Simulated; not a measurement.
The system is Mo2N.

```
Mo N
1.0
     1.44078    0.83184    5.00210
    -1.44078    0.83184    5.00210
     0.00000   -1.66367    5.00210
Mo N
2 1
Direct
  0.75711 0.75711 0.75711
  0.24289 0.24289 0.24289
  0.00000 0.00000 0.00000
```

The cell comes from a database or a generator and needn't be the stable form of this composition.

Base run:

```yaml
Program: an electronic-structure code
Functional: PBEsol
Potentials_or_basis: all-electron LAPW, scalar-relativistic
Cutoff: 311 eV
Density_cutoff: 1243 eV
Basis_error_allowed: 0.002 eV/atom
k_mesh: 11 × 11 × 11
Occupations: fermi-dirac, width 0.05 eV
Spin: no spin polarisation
Hubbard_terms: Mo d U = 2 eV
```

Its results: band gap on the k mesh none (metal or under the smearing width); pressure -6.9 GPa; largest force 0.233 eV/Å.

Question: The run is repeated on the same cell with these changes: hubbard terms from Mo d U = 2 eV to Mo d U = 8 eV. What comes out?

Answer: Band gap on the k mesh none (metal or under the smearing width); pressure -0.9 GPa; largest force 0.458 eV/Å.

Caveats: U is the effective U less J, on atomic orbitals that reach past the spheres; U without spin polarisation on a metal has little footing.

Not every run made on this cell is shown here.

Of two timed runs behind this (inputs of 3 atoms), the shorter took 48 s of wall time and the longer 59 s, on 2 threads of Arm Neoverse V1. Launch command: `dft run input.yaml --threads 2 --pin off --max-ram 8192MiB --backend cpu --events-out ev --progress --plain --runs-dir out`. The hosts were shared, so the times are rough. The program was a development build.
